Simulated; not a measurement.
A relaxation computed with an electronic-structure code, from input to last step.

```yaml
crystal:
  lattice:
    - [5.47646884, 0.0, 0.0]
    - [0.0, 4.01400363, 0.0]
    - [0.0, 0.0, 8.2201441]
  atoms:
    - { symbol: Ta, position: [0.83605636, 0.25, 0.8972681] }
    - { symbol: Ta, position: [0.33605636, 0.25, 0.6027319] }
    - { symbol: Ta, position: [0.16394364, 0.75, 0.1027319] }
    - { symbol: Ta, position: [0.66394364, 0.75, 0.3972681] }
    - { symbol: Rh, position: [0.85266006, 0.25, 0.57375017] }
    - { symbol: Rh, position: [0.35266006, 0.25, 0.92624983] }
    - { symbol: Rh, position: [0.14733993, 0.75, 0.42624983] }
    - { symbol: Rh, position: [0.64733994, 0.75, 0.07375017] }
    - { symbol: Rh, position: [0.91245645, 0.25, 0.23180035] }
    - { symbol: Rh, position: [0.41245645, 0.25, 0.26819965] }
    - { symbol: Rh, position: [0.08754355, 0.75, 0.76819965] }
    - { symbol: Rh, position: [0.58754355, 0.75, 0.73180035] }
basis:
  ecutwfc: 420
kpoints:
  mp_grid: { grid: [4, 4, 2] }
hamiltonian:
  xc: pbe
scf:
  occupations: { method: gaussian, width: 0.1 }
  lower_state_search: "off"
output:
  forces: true
  stress: true
  eigenvalues: true
relax:
  adjacent_minimum: "off"
  f_tol: 0.04
  max_steps: 70
  cell: { stress_tol: 0.4 }
```

```bash
dft run input.yaml --threads 4 --pin off --max-ram 10240MiB --backend cpu --events-out ev --progress --plain --runs-dir out
```

These are results of DFT PBE, scalar-relativistic, plane waves, PAW, not measurements.

Of 4 frames 4 are shown, positions in Å and forces in eV/Å; the SCF threshold varies from step to step. Steps run on the plane waves of an earlier cell, with a Pulay correction in the pressure. The basis is chosen afresh for the last frame, the zero of the energies, and at times for earlier ones too; energy and pressure step there, also at an unchanged geometry. The mark taken_back stands on steps that the optimiser undid.

```xyz
12
Lattice="5.4765 0.0000 0.0000 0.0000 4.0140 0.0000 0.0000 0.0000 8.2201" Properties=species:S:1:pos:R:3:forces:R:3 pbc="T T T" step=1 free_energy_over_end_meV_per_atom=3.73 pressure_GPa=4.46
Ta    4.5786    1.0035    7.3757   -0.0391    0.0000    0.0016
Ta    1.8404    1.0035    4.9545   -0.0391    0.0000   -0.0016
Ta    0.8978    3.0105    0.8445    0.0391    0.0000   -0.0016
Ta    3.6361    3.0105    3.2656    0.0391    0.0000    0.0016
Rh    4.6696    1.0035    4.7163   -0.0574    0.0000   -0.0308
Rh    1.9313    1.0035    7.6139   -0.0574    0.0000    0.0308
Rh    0.8069    3.0105    3.5038    0.0574    0.0000    0.0308
Rh    3.5451    3.0105    0.6062    0.0574    0.0000   -0.0308
Rh    4.9970    1.0035    1.9054   -0.0513    0.0000    0.0299
Rh    2.2588    1.0035    2.2046   -0.0513    0.0000   -0.0299
Rh    0.4794    3.0105    6.3147    0.0513    0.0000   -0.0299
Rh    3.2177    3.0105    6.0155    0.0513    0.0000    0.0299
12
Lattice="5.5670 0.0000 0.0000 0.0000 4.0721 0.0000 0.0000 0.0000 8.3719" Properties=species:S:1:pos:R:3:forces:R:3 pbc="T T T" step=2 free_energy_over_end_meV_per_atom=12.14 pressure_GPa=-7.15 taken_back
Ta    4.6297    1.0180    7.4941    0.0772    0.0000    0.0785
Ta    1.8462    1.0180    5.0637    0.0772    0.0000   -0.0785
Ta    0.9373    3.0541    0.8777   -0.0772    0.0000   -0.0785
Ta    3.7207    3.0541    3.3082   -0.0772    0.0000    0.0785
Rh    4.7320    1.0180    4.7969    0.0062    0.0000   -0.0254
Rh    1.9485    1.0180    7.7609    0.0062    0.0000    0.0254
Rh    0.8350    3.0541    3.5749   -0.0062    0.0000    0.0254
Rh    3.6184    3.0541    0.6110   -0.0062    0.0000   -0.0254
Rh    5.0864    1.0180    1.9319    0.0528    0.0000   -0.0543
Rh    2.3029    1.0180    2.2541    0.0528    0.0000    0.0543
Rh    0.4806    3.0541    6.4400   -0.0528    0.0000    0.0543
Rh    3.2640    3.0541    6.1178   -0.0528    0.0000   -0.0543
12
Lattice="5.5093 0.0000 0.0000 0.0000 4.0372 0.0000 0.0000 0.0000 8.2760" Properties=species:S:1:pos:R:3:forces:R:3 pbc="T T T" step=3 free_energy_over_end_meV_per_atom=0.18 pressure_GPa=-0.26
Ta    4.5971    1.0093    7.4198    0.0106    0.0000    0.0236
Ta    1.8424    1.0093    4.9942    0.0106    0.0000   -0.0236
Ta    0.9123    3.0279    0.8562   -0.0106    0.0000   -0.0236
Ta    3.6669    3.0279    3.2818   -0.0106    0.0000    0.0236
Rh    4.6905    1.0093    4.7447   -0.0211    0.0000   -0.0184
Rh    1.9358    1.0093    7.6692   -0.0211    0.0000    0.0184
Rh    0.8188    3.0279    3.5312    0.0211    0.0000    0.0184
Rh    3.5735    3.0279    0.6067    0.0211    0.0000   -0.0184
Rh    5.0291    1.0093    1.9151    0.0006    0.0000   -0.0039
Rh    2.2744    1.0093    2.2229    0.0006    0.0000    0.0039
Rh    0.4803    3.0279    6.3609   -0.0006    0.0000    0.0039
Rh    3.2349    3.0279    6.0531   -0.0006    0.0000   -0.0039
12
Lattice="5.5093 0.0000 0.0000 0.0000 4.0372 0.0000 0.0000 0.0000 8.2760" Properties=species:S:1:pos:R:3:forces:R:3 pbc="T T T" step=4 free_energy_over_end_meV_per_atom=0.00 pressure_GPa=-0.26
Ta    4.5971    1.0093    7.4198    0.0106    0.0000    0.0235
Ta    1.8424    1.0093    4.9942    0.0106    0.0000   -0.0235
Ta    0.9123    3.0279    0.8562   -0.0106    0.0000   -0.0235
Ta    3.6669    3.0279    3.2818   -0.0106    0.0000    0.0235
Rh    4.6905    1.0093    4.7447   -0.0210    0.0000   -0.0183
Rh    1.9358    1.0093    7.6692   -0.0210    0.0000    0.0183
Rh    0.8188    3.0279    3.5312    0.0210    0.0000    0.0183
Rh    3.5735    3.0279    0.6067    0.0210    0.0000   -0.0183
Rh    5.0291    1.0093    1.9151    0.0007    0.0000   -0.0039
Rh    2.2744    1.0093    2.2229    0.0007    0.0000    0.0039
Rh    0.4803    3.0279    6.3609   -0.0007    0.0000    0.0039
Rh    3.2349    3.0279    6.0531   -0.0007    0.0000   -0.0039
```

It took 8.6 s on 4 threads of AMD EPYC 9R45 96-Core Processor (Zen 5), with other jobs on the host, peak memory 0.95 GiB.

The k mesh is coarse. Spin–orbit coupling is left out, which can shift energies with elements as heavy as these.